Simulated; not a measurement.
What DFT gives for GeI2

```
Ge I
1.0
     2.05939    3.56697    0.00000
    -2.05939    3.56697    0.00000
     0.00000    0.00000    6.77156
Ge I
1 2
Direct
  0.00000 0.00000 0.00000
  0.33333 0.33333 0.25000
  0.66667 0.66667 0.75000
```

The numbers come from plane-wave PAW DFT: PBE, no spin polarisation, 420 eV, 7×7×4 Γ-centred k points, cold occupations (width 0.0969 eV). Nothing was relaxed.

Which element gives electrons and which takes them?

Bader charges in e: Ge +0.70, I -0.35. In the mean Ge gives up most and I takes most.

What is the formation energy?

-0.29 eV an atom against the elements' usual phases (free molecules for gases, crystals otherwise, with no correction for O₂ or N₂), so it is bound against them; other compounds may still compete. Relaxing would lower it.

Which atom feels the largest force, and which way?

The largest is on I2 (and as large on other atoms): 0.51 eV/Å, components (0.00, 0.00, 0.51). It makes 125° with the line to a nearest neighbour, Ge1 at 2.92 Å.

Metal or insulator? Give the gap.

The gap is 1.85 eV, indirect (the least direct gap found is 1.92 eV). A semilocal functional usually gives too small a gap.

What do density and ELF say about some of the short contacts?

Ge–I at 2.92 Å: least valence density 0.28 e/Å³ and ELF 0.45 there. Both are smooth PAW fields, read partly inside the augmentation spheres.

What is the character of the valence top and the conduction bottom?

Within 0.7 eV of the edges, the states project mainly on I p (75 %) and Ge s (22 %) below the gap and on Ge p (73 %) and I p (15 %) above it.

Is the cell too large or too small?

The pressure is 4.4 GPa (compression positive), so with the atoms held at these fractions the cell would first expand.

Origin: a database entry at a rescaled volume. Caveats: no spin-orbit coupling, which can shift this gap by tenths of an eV.

Timing: the run behind this (3 atoms in its input) took 25 s (wall time) on one thread (processor not recorded). The program was a development build.
